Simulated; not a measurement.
Crystal: LuN.

```
Lu N
1.0
     0.00000    2.38300    2.38300
     2.38300    0.00000    2.38300
     2.38300    2.38300    0.00000
Lu N
1 1
Direct
  0.00000 0.00000 0.00000
  0.50000 0.50000 0.50000
```

| Item | Value |
| --- | --- |
| Program | unnamed code |
| Task | relaxation of cell and atoms |
| Functional | PBEsol |
| Dispersion | D3(BJ) |
| Potentials or basis | built-in PAW |
| Cutoff | 420 eV (not typed: the program's choice for these potentials) |
| k mesh | 10 × 10 × 10 |
| Occupations | fermi-dirac, width 0.05 eV |
| Spin | no spin polarisation |

At the start: volume 13.53 Å³/atom.

**Question.** Where does the relaxation end?

**Answer.** It ends after 7 steps and the volume is 12.69 Å³/atom (-6.2 %); space group Fm-3m (No. 225, to 0.05 Å).

The path:
```csv
step,energy change (eV),largest force (eV/Å),volume (Å³)
1,0.0000,0.0000,27.06
2,-0.0365,0.0000,24.31
3,-0.0634,0.0000,25.50
4,-0.0639,0.0000,25.40
5,-0.0606,0.0000,25.40
6,-0.0607,0.0000,25.38
7,-0.0607,0.0000,25.38
```

Final structure:
```yaml
crystal:
  lattice:
    - [0.00000, 2.33239, 2.33239]
    - [2.33239, 0.00000, 2.33239]
    - [2.33239, 2.33239, 0.00000]
  atoms:
    - { symbol: Lu, position: [0.00000, 0.00000, 0.00000] }
    - { symbol: N, position: [0.50000, 0.50000, 0.50000] }
```

Caveat: the plane-wave basis is chosen anew once the cell has moved, so the energies of steps on either side of that aren't comparable; the pressure holds a Pulay correction of +0.4 GPa for the finite cutoff; pairwise dispersion overbinds metals, which lowers pressure and volume; the PAW data sets come from PBE, with cores solved anew for the run's functional, which leaves a small shift of forces and pressure.

Time and hardware: the PBEsol+D3(BJ) cell relaxation behind this (2 atoms in its input) needed 8.8 s (wall time) on 2 threads of Arm Neoverse V1, with a peak memory of 0.32 GiB. Launch command: `dft run input.yaml --threads 2 --pin off --max-ram 5632MiB --backend cpu --events-out ev --progress --plain --runs-dir out`. The host was shared, so the time is rough. The program was a development build.
